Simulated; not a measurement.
# BaSc2O4: Field gradients at the nuclei

The cell is a refined structure from the COD, atoms as given.

Space group C2/c (No. 15); a = 9.8400, b = 5.8100, c = 20.6500 Å.

```csv
site,Wyckoff,site symmetry,x,y,z
Ba1,4e,2,0.5000,0.6090,0.2500
Ba3,8f,1,0.3344,0.1090,0.1385
Sc7,8f,1,0.6662,0.1080,0.1969
Sc11,8f,1,0.6640,0.1190,0.0530
Sc15,8f,1,0.5028,0.6170,0.0697
O19,4e,2,0.5000,0.0700,0.2500
O21,8f,1,0.7640,0.8730,0.2480
O25,8f,1,0.5650,0.3390,0.1230
O29,8f,1,0.6030,0.8560,0.1210
O33,8f,1,0.8360,0.1530,0.1210
O37,8f,1,0.1530,0.9430,0.0025
O41,4b,-1,0.5000,0.0000,0.0000
```

One atom of each set is listed; the run and its k-mesh use a cell of 42 atoms with edges of 5.71, 5.71, 20.65 Å.

All values are calculated (DFT, PBE, plane waves and PAW, scalar-relativistic, 420 eV cutoff, Γ-centred 5×5×2 k-points, Fermi–Dirac smearing 0.02 eV), not measured.

C_Q = eQV_zz/h, which is 24.18 MHz for Q = 1 b and V_zz = 10²¹ V/m²; η = (V_xx − V_yy)/V_zz. ν_Q = 3|C_Q|/[2I(2I − 1)].

Ba-137: I = 3/2, Q = 236.0 mb; 45Sc: I = 7/2, Q = -220.0 mb; ¹⁷O: I = 5/2, Q = -25.58 mb. Q values from Pyykkö, Mol. Phys. 116, 1328 (2018).

Task: Which values are expected at the nuclei?

Result: 

| site | atoms | first shell | C_Q (MHz) | η | ν_Q (MHz) |
| --- | --- | --- | --- | --- | --- |
| Ba1 | 2 | 12 O at 2.68–3.19 Å | 68.4 | 0.07 | 34.2 |
| Ba3 | 4 | 11 O at 2.65–3.46 Å; also 10 Sc at 3.40–3.84 Å, 1 O at 3.91 Å | 66.1 | 0.07 | 33.0 |
| Sc7 | 4 | 6 O at 1.98–2.31 Å | 6.44 | 0.38 | 0.460 |
| Sc11 | 4 | 6 O at 2.07–2.21 Å | -16.8 | 0.42 | 1.20 |
| Sc15 | 4 | 5 O at 1.96–2.27 Å | -21.1 | 0.07 | 1.51 |
| O19 | 2 | 2 Sc at 1.98 Å, angle 167°; also 4 Ba at 2.68–3.13 Å | 1.04 | 0.23 | 0.156 |
| O21 | 4 | 2 Sc at 1.98–2.03 Å, angle 171°; also 4 Ba at 2.70–3.02 Å | 0.896 | 0.23 | 0.134 |
| O25 | 4 | 3 Sc at 2.05–2.26 Å; also 3 Ba at 2.65–3.12 Å | 0.821 | 0.56 | 0.123 |
| O29 | 4 | 3 Sc at 2.01–2.23 Å; also 3 Ba at 2.72–3.19 Å | -0.800 | 0.79 | 0.120 |
| O33 | 4 | 3 Sc at 1.96–2.31 Å; also 3 Ba at 2.67–3.18 Å | -0.519 | 0.72 | 0.078 |
| O37 | 4 | 4 Sc at 2.15–2.27 Å | 1.04 | 0.54 | 0.155 |
| O41 | 2 | 2 Sc at 2.07 Å, angle 180°; also 2 Sc at 2.65 Å | 1.47 | 0.47 | 0.220 |

At O41 V_zz points along the line of its two bonds (within 12°).

The largest force is 1.6 eV/Å, so the atoms aren't at the calculated equilibrium and relaxing them would move these values. Without spin–orbit coupling (the program notes it for Ba) the gradients can shift by some per cent, and by up to a factor of two, as the program warns.

Time and hardware: the run behind this (42 atoms in its input) needed 88 s (wall time) on 4 threads of Arm Neoverse V1, with a peak memory of 3.6 GiB. The command was `dft run input.yaml --threads 4 --pin off --max-ram 8192MiB --backend cpu --events-out ev --progress --plain --runs-dir out`. The host was shared, so the time is rough. The program was a development build.
